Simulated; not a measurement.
**Calculated ¹⁷O NMR of the central transition for AlH₃O₃**

Cell: a computed structure from the Materials Project (it need not be an observed phase), atoms as given.

Space group P-1 (No. 2); a = 5.0396, b = 5.0941, c = 5.3596 Å, α = 105.96°, β = 98.89°, γ = 119.00°.

| site | Wyckoff | site symmetry | x | y | z |
| --- | --- | --- | --- | --- | --- |
| Al | 2i | 1 | 0.1715 | 0.3340 | 0.0022 |
| H3 | 2i | 1 | 0.5860 | 0.9139 | 0.7978 |
| H4 | 2i | 1 | 0.0891 | 0.6309 | 0.4068 |
| H7 | 2i | 1 | 0.6627 | 0.7820 | 0.4141 |
| O9 | 2i | 1 | 0.2261 | 0.0965 | 0.2102 |
| O10 | 2i | 1 | 0.0418 | 0.5243 | 0.7841 |
| O12 | 2i | 1 | 0.4151 | 0.2666 | 0.7844 |

One atom of each set is listed.

The numbers come from a DFT calculation (r2SCAN, plane waves and PAW, scalar-relativistic, 500 eV cutoff, Γ-centred 6×6×5 k-points, Fermi–Dirac smearing 0.02 eV).

¹⁷O has I = 5/2 and Q = -25.58 mb (Pyykkö 2018); at 35.2 T its Larmor frequency is ν₀ = 203.3 MHz. Only the quadrupole interaction is simulated: positions count from each site's isotropic chemical shift, and J coupling is left out, as are shift anisotropy and dipolar coupling, which fast spinning averages.

(1) What does the ¹⁷O spectrum (fast magic-angle spinning) show for each site?

Results:

(1) 

```
site                                        first shell  C_Q (MHz)     η  P_Q (MHz)  δ_QIS (ppm)  breadth (kHz)
  O9  1 H at 0.98 Å, 2 Al at 1.94 Å; also 1 H at 1.84 Å      -7.20  0.29       7.30        -7.73           3.60
 O10                 1 H at 0.97 Å, 2 Al at 1.92–1.93 Å      -7.90  0.40       8.11        -9.56           4.50
 O12                 1 H at 0.99 Å, 2 Al at 1.90–1.91 Å      -6.75  0.50       7.02        -7.16           3.38
```

δ_QIS = −(ν_Q²/30ν₀²)[I(I+1) − 3/4](1 + η²/3) × 10⁶ ppm with ν_Q = 3|C_Q|/[2I(2I−1)]; it falls as 1/B₀² in ppm, and the breadth as 1/B₀ in kHz.

At O9, O10 and O12 V_zz points along its shortest bond, to H (within 6°) in each case.

At this cell the r2SCAN pressure is -5 GPa, so with r2SCAN the cell would shrink if it were relaxed. The entry's cell may itself be off. The largest force is 0.5 eV/Å, so the atoms aren't at the calculated equilibrium and relaxing them would move these values.

Timing: the run behind this (14 atoms in its input) took 63 s on one thread of Arm Neoverse V1. Launch command: `dft run input.yaml --threads 1 --pin off --max-ram 2560MiB --backend cpu --events-out ev --progress --plain --runs-dir out`. The host was shared with other jobs. The program was a development build.
